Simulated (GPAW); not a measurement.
The system is InPd.

```
In Pd
1.0
     3.27188    0.00000    0.00000
     0.00000    3.27188    0.00000
     0.00000    0.00000    3.27188
In Pd
1 1
Direct
  0.00000 0.00000 0.00000
  0.50000 0.50000 0.50000
```

The cell comes from a database or a generator and needn't be the stable form of this composition.

```yaml
Program: GPAW 26.7.0
Task: relaxation of cell and atoms
Functional: PBEsol
Dispersion: D3
Potentials_or_basis: PAW data sets generated in the run's folder for this functional
Cutoff: 600 eV
Basis: pw
k_mesh: 8 × 8 × 8
Occupations: fermi-dirac, width 0.05 eV
Spin: no spin polarisation
```

At the start: pressure -6.0 GPa; volume 17.51 Å³/atom.

**Question.** Where does the relaxation end?

**Answer.** Over 4 steps the energy falls by 15.7 meV/atom and the volume is 16.71 Å³/atom (-4.6 %); space group Pm-3m (No. 221, to 0.05 Å).

Step by step:
| step | energy change (eV) | largest force (eV/Å) | pressure (GPa) | volume (Å³) |
| --- | --- | --- | --- | --- |
| 1 | 0.0000 | 0.0000 | -6.01 | 35.03 |
| 2 | -0.0158 | 0.0000 | -4.38 | 34.54 |
| 3 | -0.0313 | 0.0000 | 0.44 | 33.31 |
| 4 | -0.0314 | 0.0000 | -0.03 | 33.42 |

Final structure:
```xyz
2
Lattice="3.2211 0.0000 0.0000 0.0000 3.2211 0.0000 0.0000 0.0000 3.2211" Properties=species:S:1:pos:R:3 pbc="T T T"
In    0.0000    0.0000    0.0000
Pd    1.6106    1.6106    1.6106
```

Caveat: the real-space grid changes only in steps as the cell moves; pairwise dispersion overbinds metals, which lowers pressure and volume.

The PBEsol+D3 cell relaxation behind this (2 atoms in its input) took 65 s (wall time) on one thread of Arm Neoverse V1. The host was shared with other jobs, which can slow a run.
